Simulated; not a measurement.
# Hg3Se2Cl2: levels and charges under dearer methods

A database entry relaxed whole under r2SCAN at zero pressure (I2_13, No. 199):

```
CELL_PARAMETERS angstrom
-4.58963 4.58963 4.58963
4.58963 -4.58963 4.58963
4.58963 4.58963 -4.58963
ATOMIC_POSITIONS crystal
Hg 0.25000 0.55634 0.30634
Hg 0.75000 0.94366 0.19366
Hg 0.30634 0.25000 0.55634
Hg 0.19366 0.75000 0.94366
Hg 0.55634 0.30634 0.25000
Hg 0.94366 0.19366 0.75000
Se 0.54631 0.54631 0.54631
Se 0.50000 0.00000 0.95369
Se 0.95369 0.50000 0.00000
Se 0.00000 0.95369 0.50000
Cl 0.03046 0.03046 0.03046
Cl 0.50000 0.00000 0.46954
Cl 0.46954 0.50000 0.00000
Cl 0.00000 0.46954 0.50000
```

Its volume is 27.62 Å³ an atom, +4.0 % against the entry's 26.56, which is old or was flagged in a check.

Single points on this cell with plane-wave PAW DFT (r2SCAN 500 eV, hybrids 420 eV; fermi-dirac occupations of width 0.020 eV; no moments): r2SCAN on a 6×6×6 Γ-centred mesh; r2SCAN with spin-orbit coupling on a 4×4×4 Γ-centred mesh; HSE06 on a 4×4×4 Γ-centred mesh; PBE0 on a 4×4×4 Γ-centred mesh.

Question: What does each level give for gap and charges?

Answer: The runs give:

| level | gap (eV), or kind | pressure (GPa) | Bader charge of Hg (e) | Bader charge of Se (e) | Bader charge of Cl (e) |
| --- | --- | --- | --- | --- | --- |
| r2SCAN | 2.27 | 0.0 | +0.58 | -0.21 | -0.66 |
| r2SCAN with spin-orbit coupling | 2.25 | -0.3 | +0.57 | -0.20 | -0.65 |
| HSE06 | 2.91 | 0.3 | +0.60 | -0.23 | -0.68 |
| PBE0 | 3.58 | 0.2 | +0.61 | -0.23 | -0.68 |

Under r2SCAN the gap is 2.27 eV, over mesh and band path. HSE06 moves it by +0.64 eV and PBE0 by +1.31 eV; PBE0 keeps its exact exchange at long range, which widens the gap over HSE06's by 0.68 eV on their common mesh. Spin-orbit coupling moves the r2SCAN gap by -0.02 eV.

Caveats: the relaxation kept the start's symmetry; HSE06 is read on its mesh and at the zone's corners, PBE0 on its mesh alone; the relaxed cell lies far from the entry, by an error of the functional or of the entry; hybrid pressures are good to a few tenths of a GPa; pressure is positive in compression.

Cost: 5 timed runs behind this (inputs of 14 atoms) took 56 s to 11 min of wall time each (median 3.7 min), on 4 threads of Intel Xeon 6975P-C (Granite Rapids). Launch command: `dft run input.yaml --threads 4 --pin off --max-ram 10240MiB --backend cpu --events-out ev --progress --plain --runs-dir out`. The hosts were shared with other jobs. The program was a development build.
